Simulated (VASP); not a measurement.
Wanted: the native input for a VASP 6.6.1 run.

```
Task                   : single point
Functional             : PBE
Potentials or basis    : VASP PAW PBE potentials, release 64 (Ce, Te)
Cutoff                 : 520 eV
k mesh                 : 7 × 7 × 7
Occupations            : fermi-dirac, width 0.05 eV
Spin                   : collinear spin, ferromagnetic start
Starting moments       : [1.0, 0.0] μB
Further INCAR settings : ALGO = Normal; EDIFF = 1e-07; NBANDS = 20
```

The structure of CeTe lies in POSCAR:

```
CeTe
1.0
    0.0000000000      3.1730000000      3.1730000000
    3.1730000000      0.0000000000      3.1730000000
    3.1730000000      3.1730000000      0.0000000000
Ce Te
1 1
Direct
    0.0000000000      0.0000000000      0.0000000000
    0.5000000000      0.5000000000      0.5000000000
```

The input as run:

INCAR

```
SYSTEM = CeTe
PREC = Accurate
ENCUT = 520
EDIFF = 1E-7
ISMEAR = -1
SIGMA = 0.05
LREAL = .False.
LASPH = .True.
NELM = 150
ALGO = Normal
ISIF = 2
LWAVE = .False.
LCHARG = .False.
ISPIN = 2
MAGMOM = 1 0
LORBIT = 11
LMAXMIX = 6
GGA = PE
NBANDS = 20
```

KPOINTS

```
Automatic mesh
0
Gamma
  7 7 7
  0 0 0
```

Potentials or basis: VASP PAW PBE potentials, release 64 (Ce, Te).

Run with:

```console
$ cat potpaw_PBE.64/Ce/POTCAR potpaw_PBE.64/Te/POTCAR > POTCAR
$ mpirun -np 1 vasp_std > vasp.out
```

It gave:

| Quantity | Value |
| --- | --- |
| Pressure | 0.5 GPa |
| Band gap on the k mesh | none (metal or under the smearing width) |
| Net moment | 1.20 μB per cell |
| Site moments | Ce +1.02; Te -0.02 μB |
| Valence electrons inside the program's atomic spheres | Ce 9.65; Te 3.50 |

Caveat: the magnetic or orbital state may not be the lowest; spin-orbit coupling is left out, which moves the levels of the heavy elements; without U or exact exchange the f levels are misplaced, which can close gaps and shift moments and volumes.

Wall time 95 s on 1 thread of Intel(R) Xeon(R) Platinum 8559C (Emerald Rapids), on a shared host, peak memory 0.25 GiB.
